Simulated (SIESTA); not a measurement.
# CuPd (Skaergaardite) under changes of volume

One of the cells (13.339 Å³/atom); the others are scaled copies at fixed shape and fractional positions:

```
Pd Cu
1.0
     2.98800    0.00000    0.00000
     0.00000    2.98800    0.00000
     0.00000    0.00000    2.98800
Pd Cu
1 1
Direct
  0.50000 0.50000 0.50000
  0.00000 0.00000 0.00000
```

* Program: SIESTA 5.4.2
* Functional: LDA
* Potentials or basis: PseudoDojo 0.4 standard (LDA files)
* Basis: DZP (energy shift 0.003 Ry; two zetas on semicore shells)
* Grid cutoff: 800 Ry
* Energy shift: 0.003 Ry
* k mesh: 9 × 9 × 9
* Occupations: fermi-dirac, width 0.05 eV
* Spin: no spin polarisation

```tsv
volume (Å³/atom)	energy over the lowest point (meV/atom)	pressure (GPa)
12.538	0.00	1.6
12.805	1.10	-2.6
13.072	8.72	-6.3
13.339	?	?
13.605	40.42	-12.3
13.872	63.07	-14.8
14.139	89.53	-16.9
```

Problem. What does the run at 13.339 Å³/atom give?

Solution. Energy over the lowest point 22.08 meV/atom; pressure -9.6 GPa.

Worked out: A Birch-Murnaghan fit of order 3 (a polynomial in V^(-2/3)) to the other rows has its minimum at 12.63 Å³/atom with B0 = V·E''(V) = 204 GPa and B' = 5.5. It gives 22.12 meV/atom at 13.339 Å³/atom, against the run's 22.08, and -dE/dV = -9.6 GPa, against -9.6.

Energies are extrapolated to zero smearing.

Caveats: short orbitals over semicore shells can move pressures by several GPa; the basis of atomic orbitals isn't converged, which shifts pressures, moduli and gaps.

Cost: 7 timed runs behind this (LDA single point; inputs of 2 atoms) needed 85 s to 2.3 min of wall time each (median 1.9 min), on one thread of AMD EPYC 7R43 (Zen 3). Launch command of the longest: `siesta < CuPd.fdf > CuPd.out 2>&1`. The hosts were shared with other jobs, which can slow a run.
